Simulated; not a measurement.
**LaScSi: Sc vacancy**

All numbers are calculated (PBE, no spin polarisation, no spin-orbit coupling; PAW set soft_2, 420 eV, k-mesh 3×3×3), not measured.

The relaxed host crystal (no gap at this level of theory):

```
La Sc Si
1.0
    -2.17038    2.17038    8.06017
     2.17038   -2.17038    8.06017
     2.17038    2.17038   -8.06017
La Sc Si
2 2 2
Direct
  0.32343 0.32343 0.00000
  0.67657 0.67657 0.00000
  0.50000 0.00000 0.50000
  0.00000 0.50000 0.50000
  0.11797 0.11797 0.00000
  0.88203 0.88203 0.00000
```

Supercell of 30 atoms, rows of the matrix [[-2,-1,-3],[-1,2,1],[2,0,1]] times the cell vectors; Sc vacancy at (0.500, 0.000, 0.500) in fractions of the cell above. Atoms are relaxed at the host's cell.

Distances from the empty Sc site (Å), by shell of the perfect crystal:

| shell | perfect crystal | relaxed, charge 0 |
| --- | --- | --- |
| 4 Si | 2.89 | 3.07 |
| 4 Sc | 3.07 | 2.69 (2.64 to 2.73) |
| 4 La | 3.58 | 3.51 |

```csv
charge,gap of the cell on the mesh (eV)
0,0.00
```

Formation energy of the neutral defect: 1.23 eV, taking atoms from and to the elements' standard states (no corrections for gases), so it belongs to those chemical potentials alone.

Caveats: small supercell, so energies and levels can be off by tenths of an eV; the atoms kept the symmetry of the start, so a distorted state could lie lower.

Wall-clock times, where recorded: PBE single point (30 atoms), 11 s; PBE cell relaxation (6 atoms), 36 s; PBE relaxation (29 atoms), 90 s. They ran on 8 threads of Arm Neoverse V1. The times give a sense of scale, and aren't a controlled comparison. The machines were shared, so the times are rough. The program was a development build.
